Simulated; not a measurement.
# SnSe2: energies, forces and stress near the listed structure, part 2 of 2

A set of self-consistent runs on SnSe2 under further strains and shifts, swapped elements, distortions that keep the symmetry, to map its energy surface near the listed cell.

DFT PBEsol, scalar-relativistic, plane waves, PAW. Earlier steps stand in the parts before.

### Step 9. Variant: dispersion d3bjatm

The COD entry's cell or inner coordinates are ideal or old and differ from later refinements, so a difference from it is no clean test against experiment.

Input file input.yaml:

```yaml
crystal:
  lattice:
    - [3.8041770938, 0.0, 0.0]
    - [-1.9020885469, 3.2945140037, 0.0]
    - [0.0, 0.0, 6.67834477]
  atoms:
    - { symbol: Sn, position: [0.0, 0.0, 0.0] }
    - { symbol: Se, position: [0.3333333333, 0.6666666667, 0.2998918393] }
    - { symbol: Se, position: [0.6666666667, 0.3333333333, 0.7001081607] }
basis:
  ecutwfc: 420
kpoints:
  mp_grid: { grid: [9, 9, 6] }
hamiltonian:
  xc: pbesol
  dispersion: d3bjatm
scf:
  occupations: { method: gaussian, width: 0.02 }
output:
  forces: true
  eigenvalues: true
  stress: true
```

Started as:

```sh
$ dft run input.yaml --threads 1 --pin off --max-ram 1331MiB --backend cpu --events-out ev --progress --plain --runs-dir out
```

The log of the run:

```text
Warning: RAYON_NUM_THREADS=1 ignored (pool sized by the plan → 1); use --threads N
Engine: dft, x86_64-unknown-linux-gnu
Pseudopotentials: kind: paw
Pseudopotential: Sn, paw, valence charge 14, recommended cutoff 420 eV (normal), Sn.paw
Pseudopotential: Se, paw, valence charge 16, recommended cutoff 420 eV (normal), Se.paw
Functional definition: PBEsol
  exchange = pbesol_x
  correlation = pbesol_c
Crystal: 3 atoms, lattice volume = 83.699 Å³
Basis set: ecut = 420 eV, 1631 PW (Γ), exchange–correlation on 54×54×90 points (8 copies of the dense FFT grid, shifted against one another)
Bands: 28, of which v1, the nominal top of the filled ones, is band 23 counted from 1 (22 counted from 0)
Symmetry: 12 space group operations
Space group: P-3m1 (ITA 164), of the structure as read, at distance tolerance 4.4e-5 Å
k-points: 62 of 486
Non-local potential: Sn, projectors of the file, l = 0: 2, l = 1: 2, l = 2: 2, l = 3: 2
Non-local potential: Se, projectors of the file, l = 0: 2, l = 1: 2, l = 2: 3, l = 3: 1
PAW form: soft (Blöchl's): semilocal exchange-correlation on the pseudo side does not see the compensation charge
PAW frozen core: Sn, regenerated for the run's functional, and the local potential with it (the file was generated under x = pbe(κ = 0.804, μ = 0.2195149727645171), c = pbe(β = 0.06672455060314922))
PAW frozen core: Se, regenerated for the run's functional, and the local potential with it (the file was generated under x = pbe(κ = 0.804, μ = 0.2195149727645171), c = pbe(β = 0.06672455060314922))
PAW one-centre angular grid: Sn, 590 points (default); XC on 64 Gauss nodes
PAW one-centre angular grid: Se, 590 points (default); XC on 64 Gauss nodes
Initial density: superposition of atomic densities (neutral atoms: chi_scale 0, normalization atom), corrected by the library's trained network
Initial wavefunctions: pseudopotential atomic-orbital guess
Functional: x = pbesol(κ = 0.804, μ = 0.12345679012345678), c = pbesol(β = 0.046)
SCF iter   1: F=—  HF=-16799.063310 eV  |F-HF|=—  |Δ(HF+E_count)|=         —  Δρ=2.87e-3  dr2=9.76e-3  ethr=1.77e-3  ⟨swp⟩=6.9  Hψ=7677  notcnv=0
preconditioner: auto → LDOS  [metal: Δε(μ)=0.001 eV  Ē_g=8.732 eV  σ=0.020 eV  W_gap=0.04  n_scr=22 (ndim 8)  ℏωp=16.2 eV  f_vac=0.020  D(μ)=5.12/eV (n_scr^D=42)  β→1.0]
SCF iter   2: F=—  HF=-16799.060018 eV  |F-HF|=—  |Δ(HF+E_count)|=   3.29e-3  Δρ=1.11e-3  dr2=1.40e-3  ethr=2.12e-5  ⟨swp⟩=3.0  Hψ=3921  notcnv=0  defer=48
SCF iter   3: F=—  HF=-16799.059837 eV  |F-HF|=—  |Δ(HF+E_count)|=   1.81e-4  Δρ=6.26e-4  dr2=5.29e-4  ethr=3.04e-6  ⟨swp⟩=2.0  Hψ=3376  notcnv=0  defer=48
SCF iter   4: F=—  HF=-16799.059689 eV  |F-HF|=—  |Δ(HF+E_count)|=   1.47e-4  Δρ=1.70e-4  dr2=4.23e-5  ethr=1.15e-6  ⟨swp⟩=2.0  Hψ=3110  notcnv=0  defer=48
SCF iter   5: F=—  HF=-16799.059687 eV  |F-HF|=—  |Δ(HF+E_count)|=   1.88e-6  Δρ=6.54e-5  dr2=9.45e-6  ethr=9.20e-8  ⟨swp⟩=2.0  Hψ=2419  notcnv=0  defer=48
SCF iter   6: F=—  HF=-16799.059685 eV  |F-HF|=—  |Δ(HF+E_count)|=   2.11e-6  Δρ=3.22e-5  dr2=6.46e-7  ethr=2.05e-8  ⟨swp⟩=2.0  Hψ=2392  notcnv=0  defer=48
SCF iter   7: F=—  HF=-16799.059685 eV  |F-HF|=—  |Δ(HF+E_count)|=   1.26e-7  Δρ=7.18e-6  dr2=1.32e-7  ethr=2.17e-10  ⟨swp⟩=8.2  Hψ=8000  notcnv=0
SCF iter   8: F=-16799.059685 eV  HF=-16799.059685 eV  |F-HF|=1.21e-9  |Δ(HF+E_count)|=   9.95e-9  Δρ=1.78e-6  dr2=5.97e-9  ethr=2.17e-10  ⟨swp⟩=4.1  Hψ=5529  notcnv=0
SCF 1 converged in 8 iterations: F = -16799.059685 eV  dr2 = 5.97e-9
SCF converged after 8 iterations
Free energy (F): -16799.059685 eV
Harris-Foulkes:  -16799.059685 eV  (|F-HF|=1.21e-9)
Internal energy: -16799.058685 eV  (E = F + TS)
E sigma→0 (E₀):  -16799.059185 eV
Entropy (-TS):   -0.001000 eV (-0.333 meV/atom)
Fermi energy:    7.182901 eV
--- Per-component energies (eV) ---
  E_band       = -907.681743
  E_kinetic    = 416.045484
  E_local      = -5803.873701  (includes V_loc(G=0)·N_el)
  E_nonlocal   = -1214.188471
  E_hartree    = 2952.127834
  E_xc         = -581.631625
  E_vxc        = -287.491911  (∫ρ·V_xc dr)
  E_paw        = -7802.530571  (= ΣΔE_a)
  E_vpaw       = 77.575998  (= ΣTr[D̂ρ^β])
  E_aug_tail   = -0.001218  (compensation charges beyond the density's cutoff)
  E_ewald      = -4766.445633
  E_disp       = -0.862526  (pairwise vdW)
  E_core_change = 2.301741  (= ΣΔE_core)
  E_smearing   = -0.001000  (= −TS)
  E_closure    = -0.000000  (closes the sum)
  Σ components = -16799.059685   (vs F -16799.059685, Δ=0.00e0)
--- Forces (eV/Å), atoms counted from 1 ---
  atom   1  Sn     0.00000000     0.00000000     0.00000000
  atom   2  Se    -0.00000000     0.00000000    -1.48539534
  atom   3  Se     0.00000000    -0.00000000     1.48539534
  max |Σ_I F_I| component: 2.31e-18 eV/Å
--- Stress (GPa, compression-positive) ---
       -5.849859      -0.000000       0.000000
       -0.000000      -5.849859      -0.000000
        0.000000      -0.000000     -17.725748
  P = ⅓ Tr σ = -9.8085 GPa (-98.085 kbar)
--- Band table (eV; the first three rows and the last of 62) ---
  k-point 0: bands = ["-40.1397", "-40.1397", "-40.1226", "-40.1226", "-40.1217", "-40.1217", "-40.0698", "-40.0698", "-40.0698", "-40.0698", "-14.0636", "-14.0636", "-14.0132", "-13.9993", "-13.9993", "-6.0417", "-4.8841", "-0.1386", "6.0636", "6.9451", "7.1279", "7.1279", "7.3191", "7.3191", "11.1005", "11.8638", "11.8638", "14.0924"]
  k-point 1: bands = ["-40.1397", "-40.1397", "-40.1226", "-40.1226", "-40.1217", "-40.1217", "-40.0698", "-40.0698", "-40.0698", "-40.0698", "-14.0636", "-14.0636", "-14.0131", "-13.9993", "-13.9993", "-5.9835", "-4.9914", "0.0394", "5.2578", "7.0737", "7.0737", "7.3888", "7.3888", "7.7644", "10.9999", "11.7934", "11.7934", "13.7956"]
  k-point 2: bands = ["-40.1397", "-40.1397", "-40.1226", "-40.1226", "-40.1218", "-40.1218", "-40.0698", "-40.0698", "-40.0698", "-40.0698", "-14.0636", "-14.0636", "-14.0131", "-13.9993", "-13.9993", "-5.8157", "-5.2511", "0.4402", "4.3249", "7.0080", "7.0080", "7.4863", "7.4863", "8.7855", "10.6688", "11.6591", "11.6591", "13.3928"]
  k-point 61: bands = ["-40.1394", "-40.1394", "-40.1229", "-40.1223", "-40.1223", "-40.1217", "-40.0696", "-40.0695", "-40.0695", "-40.0694", "-14.0443", "-14.0443", "-14.0183", "-14.0183", "-13.9854", "-4.5229", "-4.5229", "0.8665", "3.4508", "3.4508", "3.7463", "6.5335", "6.5335", "7.8759", "9.4018", "9.4018", "11.1802", "15.8229"]
```

Wall time 15 s (1 thread of an x86-64 CPU, shared host); peak memory 0.45 GiB.

```csv
run,ending,energy change,pressure (GPa),gap (eV),force (eV/Å),cycles,time
step 8,converged,0,-8.2,0.00,1.49,8,15 s
variant,converged,-287.5 meV/atom (offset of the dispersion model),-9.8,0.00,1.49,8,15 s
```

Changing the dispersion term moves the energy by -287.5 meV/atom, and the pressure goes from -8.2 to -9.8 GPa. The dispersion term adds attraction between atoms and pulls the pressure down.

### Step 10. All points side by side

What follows sums up all 2 parts.

```
step                                        case  energy (meV/atom)  pressure (GPa)  largest force (eV/Å)  gap on the mesh (eV)
   2        a distortion that keeps the symmetry               +0.0            -7.9                  1.77                  0.00
   6  one element swapped, cell strained: Se → S                n/a            -4.8                  0.87                  0.97
   8             a change within the space group             +103.2            -8.2                  1.49                  0.00
```

Energies are counted from step 2, with the smearing taken to zero. Other atoms or functionals have another zero of energy (n/a). A gap of 0.00 means none on the mesh at this level.

What this shows: Among the distorted cells of the listed formula and level the largest force, 1.77 eV/Å, comes in step 2, shared by 2 atoms. The distorted cells of the listed formula and level show no gap on the mesh.

The gaps are Kohn-Sham values of a semilocal functional, not quasiparticle or optical gaps. Such gaps usually fall short of the measured ones.
